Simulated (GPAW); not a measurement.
Runs of GPAW 26.7.0 on TiPd. It takes space group Pm-3m (No. 221, cubic). Conventional cell: a = 3.180 Å, b = 3.180 Å, c = 3.180 Å, α = 90.00°, β = 90.00°, γ = 90.00°. Pd (site symmetry m-3m) is surrounded by 8 Ti at 2.75 Å. Ti (site symmetry m-3m) has 8 Pd at 2.75 Å as nearest neighbours. 

```csv
task,level,potentials or basis,spin,cutoff (eV),maxiter,band path,band points,spin axis theta (degrees),spin axis phi (degrees),other keys,pressure (GPa),V0 of scaled cells (Å³/atom),B0 (GPa)
equation of state,AM05,"PAW data sets generated in the run's folder for this functional, pw",off,600,150,-,-,-,-,-,-,15.39,(b)
band structure,r4SCAN,"GPAW PAW data sets (gpaw-data 1.2.1), pw","SOC, no magnetisation",600,150,"GXMGRX,MR",80,0,0,-,-4.4,-,-
band structure,r2SCAN,"GPAW PAW data sets (gpaw-data 1.2.1), pw","SOC, no magnetisation",600,150,"GXMGRX,MR",80,90,0,-,-3.4,-,-
single point,PBE,"GPAW PAW data sets (gpaw-data 1.2.1), pw",off,700,50,-,-,-,-,"several, not listed",-0.7,-,-
equation of state,RPBE,"the program's PAW data sets (release 1.2.1) made for this functional, pw",off,600,150,-,-,-,-,-,-,(a),140
band structure,rSCAN,"GPAW PAW data sets (gpaw-data 1.2.1), pw","SOC, no magnetisation",600,150,"GXMGRX,MR",100,90,45,-,-3.8,-,-
```

Alike in all rows: cell as given; k mesh 7 × 7 × 7; smearing fermi-dirac 0.05 eV.

Q: Estimate the missing entries.

A: (a) 16.46; (b) 172.

Caveats: spin-orbit coupling was added after a scalar SCF, so levels and gaps hold it while energy, forces, pressure and moments don't (some runs); the PAW data sets were made with another functional, which shifts forces and pressure a little (some runs).

Wall times with 2 atoms in the input: PBE single point, 12 s; RPBE equation of state, 80 s; r2SCAN band structure, 85 s; AM05 equation of state, 85 s; r4SCAN band structure, 93 s; rSCAN band structure, 96 s. They ran on one thread of Arm Neoverse V2. This isn't a like-for-like benchmark. The hosts were shared, so the times are rough.
